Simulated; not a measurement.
A run of the program:

Contents of input.yaml:

```yaml
crystal:
  lattice:
    - [1.59372522, -2.2546343387, 0.0]
    - [1.59372522, 2.2546343387, 0.0]
    - [0.0, 0.0, 4.4681168022]
  atoms:
    - { symbol: W, position: [0.5, 0.5, 0.5] }
    - { symbol: Ti, position: [0.0, 0.0, 0.0] }
kpoints:
  mp_grid: { grid: [10, 10, 6] }
  band_path:
    path:
      - [0.0, 0.0, 0.0]
      - [0.3749150209, 0.3749150209, 0.0]
      - [0.0, 0.5, 0.0]
      - [0.0, 0.5, 0.5]
      - [0.3749150209, 0.3749150209, 0.5]
      - [0.0, 0.0, 0.5]
      - [0.0, 0.0, 0.0]
      - [-0.5, 0.5, 0.0]
    npoints: 8
scf:
  occupations: { method: fermi_dirac, width: 0.05 }
hamiltonian:
  xc: r2scan
  pseudopotentials: { kind: all_electron, lapw: { basis_error: 0.001 } }
output:
  forces: true
  stress: true
  eigenvalues: true
```

Potentials or basis: all-electron LAPW, scalar-relativistic.

Command:

```sh
$ dft run input.yaml --threads 1 --pin off --max-ram 3072MiB --backend cpu --events-out ev --progress --plain --runs-dir out
```

Hardware: 1 thread of Arm Neoverse V2, with other jobs on the host.

Question: Estimate the wall time of this run.

Answer: It took 49 s on 1 thread of Arm Neoverse V2, on a shared host, peak memory 0.69 GiB. Counts: scf iterations 10, plane waves 355, k points 124, bands 34.
